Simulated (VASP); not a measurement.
CrBr2:

```xyz
3
Lattice="3.7447 -1.8311 0.0000 3.7447 1.8311 0.0000 -0.7268 0.0000 6.4659" Properties=species:S:1:pos:R:3 pbc="T T T"
Br    2.0956    0.0000    4.9579
Br    4.6669    0.0000    1.5080
Cr    0.0000    0.0000    0.0000
```

The cell is a database's computed one.

Base run:

- Program: VASP 6.6.1
- Functional: PBEsol
- Potentials or basis: VASP PAW PBE potentials, release 64 (Br, Cr_pv)
- Cutoff: 520 eV
- k mesh: 8 × 8 × 4
- Occupations: fermi-dirac, width 0.05 eV
- Spin: collinear spin, ferromagnetic start
- Starting moments: [0.0, 0.0, 3.0] μB

Its results: band gap on the k mesh 0.39 eV, indirect (least direct gap 0.59 eV); pressure -2.3 GPa; net moment 4.00 μB per cell; site moments Br -0.03; Cr +3.69 μB; largest force 0.384 eV/Å.

**Question.** The run is repeated on the same cell with these changes: functional from PBEsol to LDA; potentials or basis from VASP PAW PBE potentials, release 64 (Br, Cr_pv) to VASP PAW LDA potentials, release 64 (Br, Cr_pv). What comes out?

**Answer.** Band gap on the k mesh 0.26 eV, indirect (least direct gap 0.47 eV); pressure -4.2 GPa; net moment 4.00 μB per cell; site moments Br -0.01; Cr +3.67 μB; largest force 0.574 eV/Å.

Caveats: the PAW data sets were made with another functional, which shifts forces and pressure a little (some runs); this functional lacks dispersion, which binds the layers, so the pressure and a relaxed spacing across them are unreliable (some runs).

Wall-clock times with 3 atoms in the input: PBEsol band structure, 4.3 min; LDA band structure, 4.5 min. They ran on one MPI rank of Intel Xeon 6975P-C (Granite Rapids). Launch command: `mpirun -np 1 vasp_std > vasp.out`. Each time covers all that its run computed. The hosts were shared, so the times are rough.
